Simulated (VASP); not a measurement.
## CdTe in VASP: convergence with PREC

Input of the first run (PREC Low); the others differ in this setting and in those tied to it:

Contents of INCAR:

```
  PREC = Low
  ENCUT = 520
  EDIFF = 1E-6
  ISMEAR = 0
  SIGMA = 0.02
  LREAL = F
  LASPH = T
  NELM = 80
  ALGO = Normal
  ISIF = 2
  LWAVE = F
  LCHARG = F
  GGA = PE
```

File KPOINTS:

```
Automatic mesh
0
Gamma
  5 5 5
```

POSCAR

```
CdTe
1.0
    0.0000000000      3.2050000000      3.2050000000
    3.2050000000      0.0000000000      3.2050000000
    3.2050000000      3.2050000000      0.0000000000
Te Cd
1 1
Direct
    0.7529420000      0.7511910000      0.7483340000
   -0.0026720000     -0.0025400000     -0.0028320000
```

Potentials or basis: VASP PAW PBE potentials, release 64 (Te, Cd).

Run with:

```bash
$ cat potpaw_PBE.64/Te/POTCAR potpaw_PBE.64/Cd/POTCAR > POTCAR
$ mpirun -np 1 vasp_std > vasp.out
```

The cell isn't the ideal one: atoms moved at random, drawn with an rms of 0.02 Å.

Hardware: 1 thread of Intel(R) Xeon(R) Platinum 8375C CPU @ 2.90GHz (Ice Lake) (shared host).

Task: The values tried are Low, Medium, Single, Normal, High, Accurate, loosest first. From which on does the largest force stay within 0.005 eV/Å of the tightest run that finished?

Result: From Medium on.

```
    PREC  energy less the tightest run, at zero smearing (meV/atom)  largest force (eV/Å)  SCF cycles  CPU time (s)  peak memory (GiB)
     Low                                                      -0.62                 0.236          13            33               0.16
  Medium                                                      -0.29                 0.230          13            26               0.16
  Single                                                      -0.15                 0.229          13            41               0.17
  Normal                                                      -0.01                 0.228          13            30               0.19
    High                                                      -0.05                 0.229          13            49               0.18
Accurate                                                       0.00                 0.228          13            53               0.24
```

Against the tightest run, the energy stays within 1 meV/atom from Low on. The tightest run that finished is the yardstick and may itself not be fully converged.
